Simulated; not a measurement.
## ScS under changes of volume

One of the cells (17.233 Å³/atom); the others are scaled copies at fixed shape and fractional positions:

```
Sc S
1.0
     0.00000    2.58300    2.58300
     2.58300    0.00000    2.58300
     2.58300    2.58300    0.00000
Sc S
1 1
Direct
  0.50000 0.50000 0.50000
  0.00000 0.00000 0.00000
```

| Property | Result |
| --- | --- |
| Program | unnamed code |
| Functional | PBE |
| Potentials or basis | all-electron LAPW, scalar-relativistic |
| Cutoff | 239 eV (chosen from the basis error) |
| Basis error allowed | 0.0005 eV/atom |
| k mesh | 9 × 9 × 9 |
| Occupations | fermi-dirac, width 0.05 eV |
| Spin | no spin polarisation |

```csv
volume (Å³/atom),energy over the lowest point (meV/atom),pressure (GPa)
16.199,48.58,11.1
16.544,?,?
16.889,13.50,5.5
17.233,4.33,3.1
17.578,0.00,1.0
17.923,0.06,-0.9
18.267,4.07,-2.7
```

Question: What does the run at 16.544 Å³/atom give?

Answer: Energy over the lowest point 28.06 meV/atom; pressure 8.1 GPa.

Worked out: A Birch-Murnaghan fit of order 3 (a polynomial in V^(-2/3)) to the other rows has its minimum at 17.74 Å³/atom with B0 = V·E''(V) = 100 GPa and B' = 4.2. It gives 28.06 meV/atom at 16.544 Å³/atom, against the run's 28.06, and -dE/dV = 8.1 GPa, against 8.1.

Energies are extrapolated to zero smearing.

Cost: 7 timed runs behind this (PBE single point; inputs of 2 atoms) took 4.4 to 5.5 s of wall time each (median 5 s), on one thread of Intel Xeon 6975P-C (Granite Rapids). Launch command: `dft run input.yaml --threads 1 --pin off --max-ram 2560MiB --backend cpu --events-out ev --progress --plain --runs-dir out`. The hosts were shared with other jobs. The program was a development build.
